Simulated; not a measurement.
Here is a calculation.

File input.yaml:

```yaml
crystal:
  lattice:
    - [3.5098476785, 0.0, 0.0]
    - [-1.7549238393, 3.039617253, 0.0]
    - [0.0, 0.0, 6.59959885]
  atoms:
    - { symbol: Ta, position: [0.0, 0.0, 0.0] }
    - { symbol: Se, position: [0.3333333333, 0.6666666667, 0.24660727] }
    - { symbol: Se, position: [0.6666666667, 0.3333333333, 0.75339273] }
hamiltonian:
  xc: pbe
  pseudopotentials: { kind: paw }
kpoints:
  mp_grid: { grid: [7, 7, 3] }
scf:
  occupations: { method: fermi_dirac, width: 0.05 }
output:
  forces: true
  stress: true
elastic:
  mode: relaxed_ion
  stencil: two_point
```

Potentials or basis: built-in PAW.

Command:

```bash
$ dft run input.yaml --threads 2 --pin off --max-ram 5632MiB --backend cpu --events-out ev --progress --plain --runs-dir out
```

Q: What does it give for the Voigt bulk modulus?

A: 30 GPa.

Q: What does it give for the pressure?

A: -0.4 GPa.

Q: Estimate the band gap on the k mesh.

A: None (metal or under the smearing width).

Elastic tensor in Voigt notation (GPa, in the Cartesian axes of the cell as first typed):
```
107  17   0  -2   0   0
 17 107   0   2   0   0
  1   1  17   0   0   0
 -2   2   0   6   0   0
  0   0   0   0   6  -2
  0   0   0   0  -2  45
```

Caveat: elastic constants of metals need much finer meshes, so these are rough; this functional lacks dispersion, which binds the layers, so the pressure and a relaxed spacing across them are unreliable. The run has no spin-orbit coupling, so splittings on Ta are missing.

Cost: the PBE elastic-constant run behind this (3 atoms in its input) took 26 s (wall time) on 2 threads of Intel Xeon 6975P-C (Granite Rapids), with a peak memory of 0.47 GiB. The host was shared, and the program was a development build.
